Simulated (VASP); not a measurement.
A run of VASP 6.6.1 is set up as follows.

Contents of INCAR:

```
SYSTEM = TlCl
PREC = Accurate
ENCUT = 520
EDIFF = 1E-6
ISMEAR = -1
SIGMA = 0.05
LREAL = .False.
LASPH = .True.
NELM = 100
ALGO = Normal
ISIF = 2
LWAVE = .False.
LCHARG = .False.
GGA = B5
ALDAX = 1.0
AGGAX = 1.0
AGGAC = 1.0
ALDAC = 0.0
NBANDS = 17
```

The input KPOINTS:

```
regular mesh
0
Gamma
  7 7 7
  0 0 0
```

Contents of POSCAR:

```
TlCl
1.0
    0.0000000000      3.2195507644      3.2195507644
    3.2195507644      0.0000000000      3.2195507644
    3.2195507644      3.2195507644      0.0000000000
Tl Cl
1 1
Direct
    0.0000000000      0.0000000000      0.0000000000
    0.5000000000      0.5000000000      0.5000000000
```

Contents of KPOINTS_OPT:

```
path GXWKGLUWLK,UX
20
line-mode
reciprocal
 0.0000000000  0.0000000000  0.0000000000  G
 0.5000000000  0.0000000000  0.5000000000  X

 0.5000000000  0.0000000000  0.5000000000  X
 0.5000000000  0.2500000000  0.7500000000  W

 0.5000000000  0.2500000000  0.7500000000  W
 0.3750000000  0.3750000000  0.7500000000  K

 0.3750000000  0.3750000000  0.7500000000  K
 0.0000000000  0.0000000000  0.0000000000  G

 0.0000000000  0.0000000000  0.0000000000  G
 0.5000000000  0.5000000000  0.5000000000  L

 0.5000000000  0.5000000000  0.5000000000  L
 0.6250000000  0.2500000000  0.6250000000  U

 0.6250000000  0.2500000000  0.6250000000  U
 0.5000000000  0.2500000000  0.7500000000  W

 0.5000000000  0.2500000000  0.7500000000  W
 0.5000000000  0.5000000000  0.5000000000  L

 0.5000000000  0.5000000000  0.5000000000  L
 0.3750000000  0.3750000000  0.7500000000  K

 0.6250000000  0.2500000000  0.6250000000  U
 0.5000000000  0.0000000000  0.5000000000  X
```

Potentials or basis: VASP PAW PBE potentials, release 64 (Tl_d, Cl).

Run with:

```bash
$ cat potpaw_PBE.64/Tl_d/POTCAR potpaw_PBE.64/Cl/POTCAR > POTCAR
$ mpirun -np 1 vasp_std > vasp.out
```

Q: Predict the band gap along the path.

A: 2.47 eV, direct.

Q: Estimate the pressure.

A: 2.3 GPa.

Q: Predict the band gap on the k mesh.

A: 2.76 eV, direct.

Levels at the corners of the path, in eV from the valence-band top:
| point | band 7 | band 8 | band 9 | band 10 | band 11 | band 12 | band 13 | band 14 |
| --- | --- | --- | --- | --- | --- | --- | --- | --- |
| Γ | -4.03 | -1.79 | -1.79 | -1.79 | 6.84 | 6.84 | 6.84 | 9.07 |
| X | -3.56 | -2.98 | -2.24 | -2.24 | 5.03 | 6.20 | 6.20 | 6.70 |
| X | -3.56 | -2.98 | -2.24 | -2.24 | 5.03 | 6.20 | 6.20 | 6.70 |
| W | -4.15 | -2.61 | -2.61 | -0.91 | 4.40 | 5.09 | 5.09 | 9.92 |
| W | -4.15 | -2.61 | -2.61 | -0.91 | 4.40 | 5.09 | 5.09 | 9.92 |
| K | -4.23 | -2.77 | -2.01 | -1.32 | 4.41 | 5.01 | 5.55 | 8.37 |
| K | -4.23 | -2.77 | -2.01 | -1.32 | 4.41 | 5.01 | 5.55 | 8.37 |
| Γ | -4.03 | -1.79 | -1.79 | -1.79 | 6.84 | 6.84 | 6.84 | 9.07 |
| Γ | -4.03 | -1.79 | -1.79 | -1.79 | 6.84 | 6.84 | 6.84 | 9.07 |
| L | -5.00 | -1.62 | -1.62 | 0.00 | 2.47 | 4.76 | 4.76 | 9.65 |
| L | -5.00 | -1.62 | -1.62 | 0.00 | 2.47 | 4.76 | 4.76 | 9.65 |
| U | -4.23 | -2.77 | -2.01 | -1.32 | 4.41 | 5.01 | 5.55 | 8.37 |
| U | -4.23 | -2.77 | -2.01 | -1.32 | 4.41 | 5.01 | 5.55 | 8.37 |
| W | -4.15 | -2.61 | -2.61 | -0.91 | 4.40 | 5.09 | 5.09 | 9.92 |
| W | -4.15 | -2.61 | -2.61 | -0.91 | 4.40 | 5.09 | 5.09 | 9.92 |
| L | -5.00 | -1.62 | -1.62 | 0.00 | 2.47 | 4.76 | 4.76 | 9.65 |
| L | -5.00 | -1.62 | -1.62 | 0.00 | 2.47 | 4.76 | 4.76 | 9.65 |
| K | -4.23 | -2.77 | -2.01 | -1.32 | 4.41 | 5.01 | 5.55 | 8.37 |
| U | -4.23 | -2.77 | -2.01 | -1.32 | 4.41 | 5.01 | 5.55 | 8.37 |
| X | -3.56 | -2.98 | -2.24 | -2.24 | 5.03 | 6.20 | 6.20 | 6.70 |

Caveat: the PAW data sets were made with another functional, which shifts forces and pressure a little; spin-orbit coupling is left out, which as a rule narrows the gap of such compounds by several tenths of an eV; the mesh misses the band edges, which the band path finds closer together. BLYP gaps usually lie below the measured ones, often by a third to a half.

Timing: the BLYP band structure behind this (2 atoms in its input) took 58 s of wall time on one MPI rank of Intel Xeon 6975P-C (Granite Rapids). The host was shared with other jobs, which can slow a run.
